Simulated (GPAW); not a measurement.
# CdO (Monteponite) (Fm-3m) in GPAW: notebook

Aim: see how the results for CdO (Monteponite) move with the level of theory and the settings. Levels: PBE, TASK, vdW-DF2. Tasks: equation of state, band structure.

All numbers are computed with GPAW 26.7.0; they aren't measurements. Logs are shortened: lines on timing, memory, paths and dates and some standing lists are left out, and cuts for length are marked. The log counts tension as positive stress, the text compression.

### 1 The structure

The structure is cubic, space group Fm-3m (No. 225). Conventional cell: a = 4.699 Å, b = 4.699 Å, c = 4.699 Å, α = 90.00°, β = 90.00°, γ = 90.00°. Cd (site symmetry m-3m) has 6 O at 2.35 Å as nearest neighbours. O (site symmetry m-3m) has 6 Cd at 2.35 Å as nearest neighbours.

### 2 Equation of state, PBE

run.py reads:

```python
from ase.eos import EquationOfState
from ase.io import Trajectory, read
from ase.units import GPa
from gpaw import GPAW, PW

atoms = read('POSCAR')

traj = Trajectory('eos.traj', 'w')
volumes, energies = [], []
for x in [0.94, 0.96, 0.98, 1.0, 1.02, 1.04, 1.06]:
    a = atoms.copy()
    a.set_cell(atoms.cell * x**(1 / 3), scale_atoms=True)
    calc = GPAW(mode=PW(800),
                xc='PBE',
                kpts={'size': (8, 8, 8), 'gamma': True},
                occupations={'name': 'fermi-dirac', 'width': 0.05},
                nbands=18,
                convergence={'density': 1e-05, 'energy': 1e-05},
                maxiter=150,
                txt=f'eos-{x:.2f}.txt')
    a.calc = calc
    energies.append(a.get_potential_energy(force_consistent=True))
    volumes.append(a.get_volume())
    p = -a.get_stress()[:3].mean() / GPa
    calc.write(f'eos-{x:.2f}.gpw')
    traj.write(a)
    print(f'{x:.2f} {volumes[-1]:10.4f} A^3 {energies[-1]:14.6f} eV {p:9.3f} GPa', flush=True)

v0, e0, B = EquationOfState(volumes, energies, eos='birchmurnaghan').fit()
print(f'V0 = {v0:.4f} A^3, E0 = {e0:.6f} eV, B0 = {B / GPa:.2f} GPa')
```

POSCAR reads:

```
CdO
1.0
    0.0000000000      2.3495000000      2.3495000000
    2.3495000000      0.0000000000      2.3495000000
    2.3495000000      2.3495000000      0.0000000000
Cd O
1 1
Direct
    0.0000000000      0.0000000000      0.0000000000
    0.5000000000      0.5000000000      0.5000000000
```

Potentials or basis: GPAW PAW data sets (gpaw-data 1.2.1), pw.

The run is started by

```console
$ OMP_NUM_THREADS=1 python run.py
```

What it wrote:

```text
__  _  _
 | _ |_)|_||  |
 |__||  | ||/\| - 26.7.0

Input parameters:
  mode=PW(ecut=800.0),
  convergence={'density': 1e-05, 'energy': 1e-05},
  kpts=MonkhorstPack(size=(8, 8, 8), gamma=True),
  maxiter=150,
  nbands=18,
  occupations=Occupations(name='fermi-dirac', width=0.05),
  xc=XC(name='PBE')

Diagonalizing LCAO Hamiltonian
Converting LCAO to pw mode

              O

       Cd

Atoms  # Å, Bohr magnetons
|   | symbol |        x |        y |        z |    initial magnetic moments |
|---|--------|----------|----------|----------|-----------------------------|
| 0 |     Cd | 0.000000 | 0.000000 | 0.000000 | ( 0.0000,  0.0000,  0.0000) |
| 1 |      O | 2.301538 | 2.301538 | 2.301538 | ( 0.0000,  0.0000,  0.0000) |

Unit cell  # Å
| periodic |        x |        y |        z |  lengths |    angles |
|----------|----------|----------|----------|----------|-----------|
|      yes | 0.000000 | 2.301538 | 2.301538 | 3.254866 | 60.000000 |
|      yes | 2.301538 | 0.000000 | 2.301538 | 3.254866 | 60.000000 |
|      yes | 2.301538 | 2.301538 | 0.000000 | 3.254866 | 60.000000 |

Number of symmetries: 48
Symmetry operations  # r_c * U_cc + t_c -> r_c
|    | kind |            matrix            |
|----|------|------------------------------|
|  0 |  σ   |  1, 0, 0,  1, 0,-1,  1,-1, 0 |
|  1 |  C2  |  1, 0, 0,  1,-1, 0,  1, 0,-1 |
|  2 |  E   |  1, 0, 0,  0, 1, 0,  0, 0, 1 |
|  3 |  σ   |  1, 0, 0,  0, 0, 1,  0, 1, 0 |
|  4 |  C4  |  1, 0,-1,  1, 0, 0,  1,-1, 0 |
|  5 |  S6  |  1, 0,-1,  1,-1, 0,  1, 0, 0 |
|  6 |  σ   |  1, 0,-1,  0, 1,-1,  0, 0,-1 |
|  7 |  C3  |  1, 0,-1,  0, 0,-1,  0, 1,-1 |
|  8 |  S6  |  1,-1, 0,  1, 0, 0,  1, 0,-1 |
|  9 |  C4  |  1,-1, 0,  1, 0,-1,  1, 0, 0 |
| 10 |  C3  |  1,-1, 0,  0,-1, 1,  0,-1, 0 |
| 11 |  σ   |  1,-1, 0,  0,-1, 0,  0,-1, 1 |
| 12 |  σ   |  0, 1, 0,  1, 0, 0,  0, 0, 1 |
| 13 |  C4  |  0, 1, 0,  0, 1,-1, -1, 1, 0 |
| 14 |  C3  |  0, 1, 0,  0, 0, 1,  1, 0, 0 |
| 15 |  S6  |  0, 1, 0, -1, 1, 0,  0, 1,-1 |
| 16 |  C2  |  0, 1,-1,  1, 0,-1,  0, 0,-1 |
| 17 |  σ   |  0, 1,-1,  0, 1, 0, -1, 1, 0 |
| 18 |  S4  |  0, 1,-1,  0, 0,-1,  1, 0,-1 |
| 19 |  C4  |  0, 1,-1, -1, 1, 0,  0, 1, 0 |
| 20 |  C3  |  0, 0, 1,  1, 0, 0,  0, 1, 0 |
| 21 |  σ   |  0, 0, 1,  0, 1, 0,  1, 0, 0 |
| 22 |  S6  |  0, 0, 1,  0,-1, 1, -1, 0, 1 |
| 23 |  C4  |  0, 0, 1, -1, 0, 1,  0,-1, 1 |
| 24 |  S4  |  0, 0,-1,  1, 0,-1,  0, 1,-1 |
| 25 |  C3  |  0, 0,-1,  0, 1,-1,  1, 0,-1 |
| 26 |  C2  |  0, 0,-1,  0,-1, 0, -1, 0, 0 |
| 27 |  S6  |  0, 0,-1, -1, 0, 0,  0,-1, 0 |
| 28 |  S4  |  0,-1, 1,  1,-1, 0,  0,-1, 0 |
| 29 |  C4  |  0,-1, 1,  0, 0, 1, -1, 0, 1 |
| 30 |  C2  |  0,-1, 1,  0,-1, 0,  1,-1, 0 |
| 31 |  σ   |  0,-1, 1, -1, 0, 1,  0, 0, 1 |
| 32 |  C3  |  0,-1, 0,  1,-1, 0,  0,-1, 1 |
| 33 |  S6  |  0,-1, 0,  0, 0,-1, -1, 0, 0 |
| 34 |  S4  |  0,-1, 0,  0,-1, 1,  1,-1, 0 |
| 35 |  C2  |  0,-1, 0, -1, 0, 0,  0, 0,-1 |
| 36 |  C2  | -1, 1, 0,  0, 1, 0,  0, 1,-1 |
| 37 |  S6  | -1, 1, 0,  0, 1,-1,  0, 1, 0 |
| 38 |  S4  | -1, 1, 0, -1, 0, 1, -1, 0, 0 |
| 39 |  C3  | -1, 1, 0, -1, 0, 0, -1, 0, 1 |
| 40 |  S6  | -1, 0, 1,  0, 0, 1,  0,-1, 1 |
| 41 |  C2  | -1, 0, 1,  0,-1, 1,  0, 0, 1 |
| 42 |  C3  | -1, 0, 1, -1, 1, 0, -1, 0, 0 |
| 43 |  S4  | -1, 0, 1, -1, 0, 0, -1, 1, 0 |
| 44 |  C2  | -1, 0, 0,  0, 0,-1,  0,-1, 0 |
| 45 |  i   | -1, 0, 0,  0,-1, 0,  0, 0,-1 |
| 46 |  σ   | -1, 0, 0, -1, 1, 0, -1, 0, 1 |
| 47 |  C2  | -1, 0, 0, -1, 0, 1, -1, 1, 0 |

BZ-sampling:
  Number of BZ points: 512
  Number of IBZ points: 29

  Monkhorst-Pack size: [8, 8, 8]
  Monkhorst-Pack shift: [0.0625, 0.0625, 0.0625]

K-points  # in reciprocal-cell coordinates
|     |                                coordinates |     weight |
|-----|--------------------------------------------|------------|
|   0 | (  0.00000000,   0.00000000,   0.00000000) | 0.00195312 |
|   1 | (  0.12500000,   0.12500000,   0.00000000) | 0.01171875 |
|   2 | (  0.12500000,   0.12500000,   0.12500000) | 0.01562500 |
|   3 | (  0.25000000,   0.12500000,   0.12500000) | 0.02343750 |
|   4 | (  0.25000000,   0.25000000,   0.00000000) | 0.01171875 |
|   5 | (  0.25000000,   0.25000000,   0.12500000) | 0.04687500 |
|   6 | (  0.25000000,   0.25000000,   0.25000000) | 0.01562500 |
|   7 | (  0.37500000,   0.25000000,  -0.37500000) | 0.04687500 |
|   8 | (  0.37500000,   0.25000000,   0.12500000) | 0.04687500 |
|   9 | (  0.37500000,   0.25000000,   0.25000000) | 0.04687500 |
| ... |                                            |            |
|  28 | (  0.50000000,   0.50000000,   0.50000000) | 0.00781250 |

Plane wave coefficients: 1283
Cutoff: 800.0 eV

Spin-components: 1 (collinear spins)
Bands:           18
Projectors:      11
Spin-degeneracy: 2
Datatype:        complex128

Parallelization:
  kpt:    1
  domain: 1
  band:   1

Density:
  Valence electrons: 18.0
  Components: 1
  Grid points: [24 24 24]
  Charge: 0.0  # |e|

Potential:
  Grid points: [24 24 24]

species:
  Cd:
    name:    Cadmium
    Z:       48.0
    valence: 12
    core:    36
    charge:  0.0  # [|e|]
    compensation charges:
      type: gauss
      rc: 0.38  # [Å]
      lmax: 2
    cutoffs:
      filter: 2.12  # [Å]
      core: 2.62  # [Å]
    projectors
    | kind |    occ | energy [eV] | rcut [Å] |
    |------|--------|-------------|----------|
    |   5s |  2.000 |      -5.655 |    1.191 |
    |   5p |  0.000 |      -1.186 |    1.228 |
    |   4d | 10.000 |     -11.739 |    1.164 |
    |    s |        |      21.556 |    1.191 |
    |    p |        |      26.026 |    1.228 |
    |    d |        |      15.473 |    1.164 |

    Using partial waves for Cd as LCAO basis

  O:
    name:    Oxygen
    Z:       8.0
    valence: 6
    core:    2
    charge:  0.0  # [|e|]
    compensation charges:
      type: gauss
      rc: 0.21  # [Å]
      lmax: 2
    cutoffs:
      filter: 1.17  # [Å]
      core: 0.83  # [Å]
    projectors
    | kind |    occ | energy [eV] | rcut [Å] |
    |------|--------|-------------|----------|
    |   2s |  2.000 |     -23.961 |    0.688 |
    |   2p |  4.000 |      -9.029 |    0.598 |
    |    s |        |       3.251 |    0.688 |
    |    p |        |      18.182 |    0.598 |
    |    d |        |       0.000 |    0.619 |

    Using partial waves for O as LCAO basis

Reference energy: -154213.970638  # eV

eigensolver:
  PPCG
  Converge bands: occupied
  niter=2

density mixing:
  MSR1-Mixer
  Pratt-step length: 0.05
  Maximum mixing coefficient: 0.75
  Old densities: 10
  SVD Regularization: 0.005
  Good broyden scale: 1.0
  Trust region scale: 1.0
  Backstep threshold: 4.0
  History deletion threshold: 6.0
  Fourier metric: weight=20.0, sigma=0.015

occupation numbers:
  Fermi-Dirac:
    width: 0.0500  # eV

poisson solver:
  ecut: 6400.0  # eV

xc functional:
  name: PBE with 2 nearest neighbor stencil

convergence criteria:
- Maximum integral of absolute [dens]ity change: 1e-05 electrons / valence electron
- Maximum [total energy] change in last 3 cyles: 1e-05 eV / valence electron
- Maximum integral of absolute [eigenst]ate change: 4e-08 eV^2 / valence electron
maximum number of iterations: 150

SCF iterations
|iter     | |      energy | eigst |  dens |
|---------|-|-------------|-------|-------|
|iter:   1| |   -9.789914 | -0.45 |       |
|iter:   2| |   -9.269282 | -2.24 | -0.96 |
|iter:   3| |   -8.060189 | -1.09 | -1.01 |
|iter:   4| |   -8.047794 | -3.38 | -1.53 |
|iter:   5| |   -8.043724 | -3.55 | -1.79 |
|iter:   6| |   -8.043790 | -5.32 | -2.92 |
|iter:   7| |   -8.043802c| -6.45 | -3.38 |
|iter:   8| |   -8.043802c| -8.18c| -4.31 |
|iter:   9| |   -8.043802c| -8.14c| -5.01c|

Converged in 9 steps
Energy contributions relative to reference atoms: (reference = -154213.970638)

Energy contributions:
  Kinetic:          35.448169
  Coulomb:         -30.861524
  Zero:              0.184306
  External:          0.000000
  Xc:              -12.814305
  Entropy:          -0.000897
  Spinorbit:         0.000000
  ----------------------------
  Free energy:      -8.044250
  Extrapolated:     -8.043802

dipole moment: (-14.945857, -14.945857, -14.945857)  # |e|*Ang

Fermi level: 7.443
Eigenvalues  # (at kpt = [0.000, 0.000, 0.000])
| band index |      eig [eV] | occ [0-2] |
|------------|---------------|-----------|
|          0 |       -10.560 |     2.000 |
|        ... |               |           |
|          2 |         0.514 |     2.000 |
|          3 |         0.514 |     2.000 |
|          4 |         0.856 |     2.000 |
|          5 |         0.856 |     2.000 |
|          6 |         5.635 |     2.000 |
|          7 |         5.635 |     2.000 |
|          8 |         5.635 |     2.000 |
|          9 |         6.995 |     2.000 |
|         10 |        21.912 |     0.000 |
|         11 |        24.736 |     0.000 |
|         12 |        24.736 |     0.000 |
|         13 |        24.736 |     0.000 |
|         14 |        26.328 |     0.000 |
|         15 |        26.328 |     0.000 |
|         16 |        26.328 |     0.000 |
|         17 |        31.245 |     0.000 |

No gap
No difference between direct/indirect transitions

Stress tensor  # eV/Ang^3
|         x |         y |         z |
|-----------|-----------|-----------|
| -0.102922 | -0.000000 |  0.000000 |
| -0.000000 | -0.102922 | -0.000000 |
|  0.000000 | -0.000000 | -0.102922 |

# Writing to eos-0.94.gpw (mode='')
```

It took 61 s on 1 thread of Intel Xeon 6975P-C (Granite Rapids), shared host; peak memory 0.24 GiB.

What came out:

* Equilibrium volume: 13.51 Å³/atom
* Bulk modulus: 127 GPa
* Pressure derivative of the bulk modulus: 4.7

Energy against volume, from the lowest point:
```tsv
volume (Å³/atom)	energy (meV/atom)
12.191	61.73
12.451	38.22
12.710	20.89
12.970	9.13
13.229	2.36
13.488	0.00
13.748	1.65
```

### 3 Band structure, TASK, spin-orbit coupling, no magnetisation

run.py reads:

```python
import numpy as np
import spglib
from ase import Atoms
from ase.dft.bandgap import bandgap
from ase.io import read, write
from ase.units import GPa
from gpaw import GPAW, PW
from gpaw.spinorbit import soc_eigenstates

atoms = read('CdO.cif')
cell, positions, numbers = spglib.find_primitive(
    (atoms.cell[:], atoms.get_scaled_positions(), atoms.numbers), symprec=1e-4)
atoms = Atoms(numbers, cell=cell, scaled_positions=positions, pbc=True)

calc = GPAW(mode=PW(800),
            xc='MGGA_X_TASK+LDA_C_PW',
            kpts={'size': (8, 8, 8), 'gamma': True},
            occupations={'name': 'fermi-dirac', 'width': 0.05},
            nbands=18,
            convergence={'density': 1e-05, 'energy': 1e-05},
            maxiter=150,
            txt='gpaw.txt')
atoms.calc = calc
energy = atoms.get_potential_energy()
forces = atoms.get_forces()
stress = atoms.get_stress()
calc.write('gs.gpw')
write('result.traj', atoms)
print(f'Energy: {energy:.6f} eV')
print('Forces (eV/A):')
print(forces.round(4))
print('Stress (GPa):', (stress / GPa).round(3))
print('Fermi level:', round(calc.get_fermi_level(), 4), 'eV')
print(f'Gap: {bandgap(calc)[0]:.4f} eV, direct: {bandgap(calc, direct=True)[0]:.4f} eV')

path = atoms.cell.bandpath('GXWKGLUWLK,UX', npoints=100, eps=1e-4)
bs_calc = calc.fixed_density(kpts=path, symmetry='off', nbands=27,
                             convergence={'bands': 'CBM+6.0', 'eigenstates': 1e-6}, txt='bands.txt')
bs = bs_calc.band_structure()
bs.write('bs.json')
print(f'Gap on the path: {bandgap(bs_calc)[0]:.4f} eV')

soc = soc_eigenstates(bs_calc, theta=90, phi=45, ignore_xc_potential=True)
np.savetxt('soc_bands.dat', soc.eigenvalues(), fmt='%.4f')
mesh = soc_eigenstates('gs.gpw', theta=90, phi=45, ignore_xc_potential=True)
np.savetxt('soc_mesh.dat', mesh.eigenvalues(), fmt='%.4f')
print('Fermi level with spin-orbit coupling:', round(mesh.fermi_level, 4), 'eV')
```

CdO.cif reads:

```cif
data_CdO
_cell_length_a 4.69900000
_cell_length_b 4.69900000
_cell_length_c 4.69900000
_cell_angle_alpha 90.00000000
_cell_angle_beta 90.00000000
_cell_angle_gamma 90.00000000
_space_group_name_H-M_alt 'Fm-3m'
_space_group_name_Hall '-F 4 2 3'
_space_group_IT_number 225
loop_
_space_group_symop_operation_xyz
'x,y,z'
'-x,-y,-z'
'-y,x,z'
'y,-x,-z'
'-x,-y,z'
'x,y,-z'
'y,-x,z'
'-y,x,-z'
'x,-y,-z'
'-x,y,z'
'-y,-x,-z'
'y,x,z'
'-x,y,-z'
'x,-y,z'
'y,x,-z'
'-y,-x,z'
'z,x,y'
'-z,-x,-y'
'z,-y,x'
'-z,y,-x'
'z,-x,-y'
'-z,x,y'
'z,y,-x'
'-z,-y,x'
'-z,x,-y'
'z,-x,y'
'-z,-y,-x'
'z,y,x'
'-z,-x,y'
'z,x,-y'
'-z,y,x'
'z,-y,-x'
'y,z,x'
'-y,-z,-x'
'x,z,-y'
'-x,-z,y'
'-y,z,-x'
'y,-z,x'
'-x,z,y'
'x,-z,-y'
'-y,-z,x'
'y,z,-x'
'-x,-z,-y'
'x,z,y'
'y,-z,-x'
'-y,z,x'
'x,-z,y'
'-x,z,-y'
'x,y+1/2,z+1/2'
'-x,-y+1/2,-z+1/2'
'-y,x+1/2,z+1/2'
'y,-x+1/2,-z+1/2'
[... 63 lines left out ...]
'-z+1/2,y,-x+1/2'
'z+1/2,-x,-y+1/2'
'-z+1/2,x,y+1/2'
'z+1/2,y,-x+1/2'
'-z+1/2,-y,x+1/2'
'-z+1/2,x,-y+1/2'
'z+1/2,-x,y+1/2'
'-z+1/2,-y,-x+1/2'
'z+1/2,y,x+1/2'
'-z+1/2,-x,y+1/2'
'z+1/2,x,-y+1/2'
'-z+1/2,y,x+1/2'
'z+1/2,-y,-x+1/2'
'y+1/2,z,x+1/2'
'-y+1/2,-z,-x+1/2'
'x+1/2,z,-y+1/2'
'-x+1/2,-z,y+1/2'
'-y+1/2,z,-x+1/2'
'y+1/2,-z,x+1/2'
'-x+1/2,z,y+1/2'
'x+1/2,-z,-y+1/2'
'-y+1/2,-z,x+1/2'
'y+1/2,z,-x+1/2'
'-x+1/2,-z,-y+1/2'
'x+1/2,z,y+1/2'
'y+1/2,-z,-x+1/2'
'-y+1/2,z,x+1/2'
'x+1/2,-z,y+1/2'
'-x+1/2,z,-y+1/2'
'x+1/2,y+1/2,z'
'-x+1/2,-y+1/2,-z'
'-y+1/2,x+1/2,z'
'y+1/2,-x+1/2,-z'
'-x+1/2,-y+1/2,z'
'x+1/2,y+1/2,-z'
'y+1/2,-x+1/2,z'
'-y+1/2,x+1/2,-z'
'x+1/2,-y+1/2,-z'
'-x+1/2,y+1/2,z'
'-y+1/2,-x+1/2,-z'
'y+1/2,x+1/2,z'
'-x+1/2,y+1/2,-z'
'x+1/2,-y+1/2,z'
'y+1/2,x+1/2,-z'
'-y+1/2,-x+1/2,z'
'z+1/2,x+1/2,y'
'-z+1/2,-x+1/2,-y'
'z+1/2,-y+1/2,x'
'-z+1/2,y+1/2,-x'
'z+1/2,-x+1/2,-y'
'-z+1/2,x+1/2,y'
'z+1/2,y+1/2,-x'
'-z+1/2,-y+1/2,x'
'-z+1/2,x+1/2,-y'
'z+1/2,-x+1/2,y'
'-z+1/2,-y+1/2,-x'
'z+1/2,y+1/2,x'
'-z+1/2,-x+1/2,y'
'z+1/2,x+1/2,-y'
'-z+1/2,y+1/2,x'
'z+1/2,-y+1/2,-x'
'y+1/2,z+1/2,x'
'-y+1/2,-z+1/2,-x'
'x+1/2,z+1/2,-y'
'-x+1/2,-z+1/2,y'
'-y+1/2,z+1/2,-x'
'y+1/2,-z+1/2,x'
'-x+1/2,z+1/2,y'
'x+1/2,-z+1/2,-y'
'-y+1/2,-z+1/2,x'
'y+1/2,z+1/2,-x'
'-x+1/2,-z+1/2,-y'
'x+1/2,z+1/2,y'
'y+1/2,-z+1/2,-x'
'-y+1/2,z+1/2,x'
'x+1/2,-z+1/2,y'
'-x+1/2,z+1/2,-y'
loop_
_atom_site_label
_atom_site_type_symbol
_atom_site_symmetry_multiplicity
_atom_site_Wyckoff_symbol
_atom_site_fract_x
_atom_site_fract_y
_atom_site_fract_z
_atom_site_occupancy
Cd1 Cd 4 a 0.0000000000 0.0000000000 0.0000000000 1
O1 O 4 b 0.5000000000 0.0000000000 0.0000000000 1
```

Potentials or basis: GPAW PAW data sets (gpaw-data 1.2.1), pw.

The run is started by

```console
$ OMP_NUM_THREADS=1 python run.py
```

Run time: 82 s. Hardware: 1 thread of Intel Xeon 6975P-C (Granite Rapids), shared host; peak memory 0.41 GiB.

Results (log left out):

| Item | Value |
| --- | --- |
| Free energy | 13.5247 eV |
| Pressure | 9.3 GPa |
| Band gap on the k mesh | 0.71 eV, indirect (least direct gap 2.23 eV) |
| Band gap along the path | 0.71 eV, indirect (least direct gap 2.23 eV) |

Levels at the corners of the path, in eV from the valence-band top:
```csv
point,band 16,band 17,band 18,band 19,band 20
Γ,-1.52,-1.52,-1.52,0.71,0.71
X,-2.53,-2.46,-2.46,5.34,5.34
W,-3.13,-1.85,-1.85,7.47,7.47
K,-2.94,-1.35,-1.35,6.92,6.92
Γ,-1.52,-1.52,-1.52,0.71,0.71
L,-0.04,0.00,0.00,5.95,5.95
U,-2.94,-1.35,-1.35,6.92,6.92
W,-3.13,-1.85,-1.85,7.47,7.47
L,-0.04,0.00,0.00,5.95,5.95
K,-2.94,-1.35,-1.35,6.92,6.92
U,-2.94,-1.35,-1.35,6.92,6.92
X,-2.53,-2.46,-2.46,5.34,5.34
```

Caveat: spin-orbit coupling was added after a scalar SCF, so levels and gaps hold it while energy, forces, pressure and moments don't; this program's spin-orbit splittings come out too wide for heavy elements; the PAW data sets were made with another functional, which shifts forces and pressure a little.

(Part 1 of 2 ends here.)
